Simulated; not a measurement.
# TaS2: the cost of one run

Program: an electronic-structure code. Level of theory: DFT PBEsol+D3(BJ), scalar-relativistic, plane waves, PAW. These are calculated values, not measurements.

72 further runs of the same task are left out: 72 set aside as unsound or not needed.

## 1. The system as given

The structure is hexagonal, space group P6_3/mmc (No. 194). Conventional cell: a = 3.257 Å, b = 3.257 Å, c = 11.258 Å, α = 90.00°, β = 90.00°, γ = 120.00°. Ta (site symmetry -6m2) is surrounded by 6 S at 2.44 Å. S (site symmetry 3m) has 3 Ta at 2.44 Å as nearest neighbours.

As a file:

```
CELL_PARAMETERS angstrom
3.25711 0.00000 0.00000
-1.62855 2.82074 0.00000
0.00000 0.00000 11.25753
ATOMIC_POSITIONS crystal
Ta 0.00000 0.00000 0.25000
Ta 0.00000 0.00000 0.75000
S 0.33333 0.66667 0.11134
S 0.66667 0.33333 0.61134
S 0.33333 0.66667 0.38866
S 0.66667 0.33333 0.88866
```

It is the result of an earlier relaxation at this level (volume 17.24 Å³/atom; gap on the mesh: none (metal)).

## 2. The scan

The energy is mapped over volume and the cell's shape.

The axes are (1) volume per atom: 11 values from 15.169 to 19.307 Å³; (2) c/a of the conventional cell: 11 values from 3.064 to 3.899.

Nothing else is relaxed (fractional coordinates fixed). Energies count from the relaxed crystal. Points are written as (first, second).

## 3. Point (15.169 Å³, 3.716)

Contents of input.yaml:

```yaml
crystal:
  lattice:
    - [3.0468392288, 0.0, 0.0]
    - [-1.5234196144, 2.6386401734, 0.0]
    - [0.0, 0.0, 11.3208358385]
  atoms:
    - { symbol: Ta, position: [0.0, 0.0, 0.25] }
    - { symbol: Ta, position: [0.0, 0.0, 0.75] }
    - { symbol: S, position: [0.3333333333, 0.6666666667, 0.1113394182] }
    - { symbol: S, position: [0.6666666667, 0.3333333333, 0.6113394182] }
    - { symbol: S, position: [0.3333333333, 0.6666666667, 0.3886605818] }
    - { symbol: S, position: [0.6666666667, 0.3333333333, 0.8886605818] }
basis:
  ecutwfc: 420
kpoints:
  mp_grid: { grid: [15, 15, 4] }
hamiltonian:
  xc: pbesol
  pseudopotentials: { kind: paw }
  dispersion: d3bj
scf:
  occupations: { method: gaussian, width: 0.15 }
output:
  forces: true
  stress: true
  eigenvalues: true
```

Command:

```sh
> dft run input.yaml --threads 4 --pin off --max-ram 8192MiB --backend cpu --events-out ev --progress --plain --runs-dir out
```

Q: Estimate wall time and peak memory on 4 threads of Arm Neoverse N1, shared host.

About 6.5 s, with a peak of 0.5 GiB.
